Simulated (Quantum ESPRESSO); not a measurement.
Fe:

```
Fe
1.0
     0.00000    1.94174    1.96511
     1.49844    0.00000    1.96511
     1.49844    1.94174    0.00000
Fe
1
Direct
  0.00000 0.00000 0.00000
```

Base run:

* Program: Quantum ESPRESSO 7.5
* Functional: PBEsol
* Potentials or basis: GBRV 1.5 PBEsol
* Cutoff: 762 eV
* Density cutoff: 6095 eV
* k mesh: 13 × 13 × 13
* Occupations: fermi-dirac, width 0.05 eV
* Spin: collinear spin, ferromagnetic start
* Starting moments: [3.0] μB
* Hubbard terms: Fe d U = 8 eV

Its results: band gap on the k mesh none (metal or under the smearing width); pressure 45.8 GPa; net moment 3.01 μB per cell; site moments Fe +3.07 μB.

Problem. After a change of settings the same cell gave: band gap on the k mesh none (metal or under the smearing width); pressure 1.8 GPa; net moment 2.62 μB per cell; site moments Fe +2.67 μB. Which change was it?
A. hubbard terms from Fe d U = 8 eV to Fe d U = 2 eV
B. hubbard terms from Fe d U = 8 eV to Fe d U = 1 eV
C. hubbard terms from Fe d U = 8 eV to none

Solution. B.

Caveats: the U is typed as a test and isn't derived for this compound; the pressure on the cell as given is tens of GPa (some runs).

Wall time of the runs: PBEsol+U single point (7 runs), 77 s to 3.9 min each; PBEsol single point, 1.7 min. They ran on 2 MPI ranks of Intel Xeon Platinum 8259CL (Skylake/Cascade Lake). The times give a sense of scale, and aren't a controlled comparison. The hosts were shared, so the times are rough.
